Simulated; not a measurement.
**Generalised stacking fault in ZnS**

All numbers below come from DFT PBE, scalar-relativistic, plane waves, PAW. Settings: plane waves to 420 eV, k-mesh 8×8×3 (Γ-centred), Gaussian smearing 0.05 eV. No spin polarisation. Energies are free energies at this smearing, counted from the undisturbed cell; pressure is positive in compression.

Reference structure (as given, not relaxed at this level; it stands at 1.4 GPa):

```yaml
crystal:
  lattice:
    - [2.70465, -2.70465, 0.00000]
    - [2.70465, 0.00000, -2.70465]
    - [5.40930, 5.40930, 5.40930]
  atoms:
    - { symbol: Zn, position: [0.66667, 0.66667, 0.12503] }
    - { symbol: Zn, position: [0.00000, 0.00000, 0.79170] }
    - { symbol: Zn, position: [0.33333, 0.33333, 0.45837] }
    - { symbol: S, position: [0.66667, 0.66667, 0.87503] }
    - { symbol: S, position: [0.00000, 0.00000, 0.54170] }
    - { symbol: S, position: [0.33333, 0.33333, 0.20837] }
```

The cut lies on the cell's a–b face, a (1 -1 1) plane (indices in the standard cell, whose axes needn't be the Cartesian ones shown) of area 12.67 Å², between layers 2.34 Å apart. Vector c is tilted by f times 1·a + 0·b (length 3.825 Å) with the atoms' Cartesian places fixed: one unrelaxed fault a cell.

**Question.** Over the sampled range (0.0000 to 0.5000), is the undisturbed cell the lowest point?

**Answer.** Yes, every other sampled point lies higher.

**Question.** Does the gap on the k-mesh survive along the scan?

**Answer.** It is 2.10 eV in the undisturbed cell and stays between 1.34 and 2.10 eV.

The scan:

| f | γ (mJ/m²) |
| --- | --- |
| 0.0000 | 0 |
| 0.1000 | 58 |
| 0.2000 | 238 |
| 0.3000 | 519 |
| 0.4000 | 797 |
| 0.5000 | 918 |

Cost: 6 runs of about 3.1 core-minutes in all, on Intel Xeon Platinum 8259CL (Skylake/Cascade Lake) (shared hosts).